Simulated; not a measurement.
Runs of the program on Te2Pd (Merenskyite). It takes space group P-3m1 (No. 164, trigonal). Conventional cell: a = 4.037 Å, b = 4.037 Å, c = 5.126 Å, α = 90.00°, β = 90.00°, γ = 120.00°. Around Te (site symmetry 3m) lie 3 Pd at 2.66 Å. Pd (site symmetry -3m) is surrounded by 6 Te at 2.66 Å.

```csv
task,level,cell,k mesh,cutoff (eV),pressure (GPa),relaxed volume (Å³/atom),largest force (eV/Å)
phonons,LDA,as given,6 × 6 × 4,286,-,-,0.57
relaxation of cell and atoms,PBEsol+D4,relaxed,8 × 8 × 5,-,0.0,23.25,-
band structure,LDA,as given,8 × 8 × 5,265,(a),-,(b)
relaxation of cell and atoms,PBEsol+D3(BJ),relaxed,8 × 8 × 5,-,0.0,22.77,-
```

Alike in all rows: potentials or basis all-electron LAPW, scalar-relativistic; no spin polarisation; smearing fermi-dirac 0.05 eV; basis error allowed 0.002 eV/atom.

**Question.** Estimate the missing entries.

**Answer.** (a) 0.3; (b) 0.56.

Caveats: the cell's inner coordinates are idealised or old, which leaves forces on the atoms (some runs); the k mesh is thin for a metal, which can move the energy by tens of meV per atom (some runs); a metal's response needs a denser mesh (some runs).

Runs at the PBE level aren't shown here.

Timing: 4 timed runs behind this needed 42 s to 2.5 min of wall time each, on 2 threads of Intel Xeon at 2.5 GHz (Skylake/Cascade Lake). Of these: LDA band structure (3 atoms), 42 s; LDA phonon run, 2.5 min. This isn't a like-for-like benchmark. The hosts were shared, and the program was a development build.
